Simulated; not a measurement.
Input of a run:

File input.yaml:

```yaml
crystal:
  lattice:
    - [1.838, 1.0611697948, 6.4566666667]
    - [-1.838, 1.0611697948, 6.4566666667]
    - [0.0, -2.1223395895, 6.4566666667]
  atoms:
    - { symbol: Se, position: [0.256674, 0.27193, 0.260007] }
    - { symbol: Se, position: [0.725588, 0.739587, 0.744173] }
    - { symbol: Cu, position: [0.844433, 0.849881, 0.867298], spin: 0.6 }
    - { symbol: Cr, position: [-0.001289, 0.004124, -0.007951], spin: 3.0 }
hamiltonian:
  xc: pbe
  pseudopotentials: { kind: paw }
magnetization:
  spin_polarized: true
kpoints:
  mp_grid: { grid: [9, 9, 9] }
scf:
  occupations: { method: fermi_dirac, width: 0.05 }
output:
  forces: true
  stress: true
  eigenvalues: true
```

Potentials or basis: built-in PAW.

Launch:

```bash
$ dft run input.yaml --threads 2 --pin off --max-ram 5120MiB --backend cpu --events-out ev --progress --plain --runs-dir out
```

Problem. Estimate the net moment.

Solution. 3.00 μB per cell.

Problem. What does it give for the site moments?

Solution. Se -0.02, -0.06; Cu +0.00; Cr +2.75 μB.

Problem. Estimate the largest force.

Solution. 1.063 eV/Å.

Problem. Estimate the absolute moment.

Solution. 3.34 μB per cell.

Stress tensor (GPa, compression positive):
```
 2.76 -0.03  0.01
-0.03  2.22  0.50
 0.01  0.50  2.46
```

Caveat: odd divisions of the mesh miss points on the zone boundary, where band edges often lie, so the gap on the mesh can be too wide; only a ferromagnetic start was run, and an antiferromagnetic order may lie lower in energy.
